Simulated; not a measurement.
TaRu: band structure with PBEsol

The system is TaRu.

```
Ta Ru
1.0
     1.65412   -2.34161    0.00000
     1.65412    2.34161    0.00000
     0.00000    0.00000    4.16242
Ta Ru
1 1
Direct
  0.50000 0.50000 0.50000
  0.00000 0.00000 0.00000
```

The cell comes from a database or a generator and needn't be the stable form of this composition.

* Program: an electronic-structure code
* Task: band structure
* Functional: PBEsol
* Potentials or basis: all-electron LAPW, scalar-relativistic
* Cutoff: 296 eV (chosen from the basis error)
* Basis error allowed: 0.001 eV/atom
* k mesh: 10 × 10 × 7
* Occupations: fermi-dirac, width 0.05 eV
* Spin: no spin polarisation

- Pressure: -8.7 GPa
- Band gap along the path: none (metal or under the smearing width)

Stress tensor (GPa, compression positive):
```
 -7.67   0.00   0.00
  0.00 -10.15   0.00
  0.00   0.00  -8.26
```

Levels at the corners of the path, in eV from the Fermi level:
```csv
point,band 33,band 34,band 35,band 36,band 37,band 38,band 39,band 40,band 41,band 42
Γ,-5.45,-3.64,-2.66,-1.60,-0.33,-0.31,0.99,2.47,3.54,3.72
X,-4.46,-4.37,-3.71,-1.53,1.26,1.56,2.45,2.97,3.24,5.02
S,-4.03,-3.05,-2.63,-1.87,-1.51,-0.74,0.02,2.85,3.45,3.92
R,-5.23,-3.41,-3.05,-0.29,0.59,0.88,1.23,2.33,3.66,4.03
A,-3.35,-3.27,-3.18,-2.81,-2.36,0.95,1.37,3.24,3.42,7.96
Z,-5.21,-3.01,-1.87,-1.33,-1.01,-0.72,-0.49,0.07,2.37,2.57
Γ,-5.45,-3.64,-2.66,-1.60,-0.33,-0.31,0.99,2.47,3.54,3.72
Y,-5.35,-5.08,-4.09,0.53,1.11,1.89,3.08,4.04,5.27,6.55
```

Run time: 87 s on 1 thread of Arm Neoverse V1, with other jobs on the host, peak memory 0.66 GiB.

Caveat: spin-orbit coupling is left out, which moves the levels of the heavy elements.
